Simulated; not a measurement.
## Point defect: Mn on an Al site in AlRu

Computed with an electronic-structure code, DFT PBE, scalar-relativistic, plane waves, PAW. (420 eV cutoff, 4×4×4 k-mesh, Gaussian smearing of 0.10 eV, collinear spin)

Host crystal, relaxed:

```
CELL_PARAMETERS angstrom
3.00418 0.00000 0.00000
0.00000 3.00418 0.00000
0.00000 0.00000 3.00418
ATOMIC_POSITIONS crystal
Al 0.00000 0.00000 0.00000
Ru 0.50000 0.50000 0.50000
```

Supercell of 32 atoms, rows in host cell vectors: 2 0 -2; 2 -2 0; 0 -2 -2. Atoms relax at the host's cell, keeping the symmetry that the supercell leaves at the site. The cell is small, so energies carry finite-size errors of tenths of an eV. The host is a metal. Atoms are taken from and returned to the elements' standard states.

Defect: Mn on an Al site set at (0.000, 0.000, 0.000) of the host cell. Before relaxation its nearest neighbours are 8 Ru at 2.60 Å.

| charge | E_f at the valence band top (eV) | moment (μB) | largest move (Å) | atoms near the site |
| --- | --- | --- | --- | --- |
| 0 | 1.07 | 2.26 | 0.02 | 8 Ru at 2.58 Å |

Timing: 5 of the runs behind this took 1.9 to 96 s of wall time each (median 10 s), on 1 to 10 threads of various Arm Neoverse and Intel Xeon processors (where recorded). Some machines were shared, so the times are rough. The program was a development build.
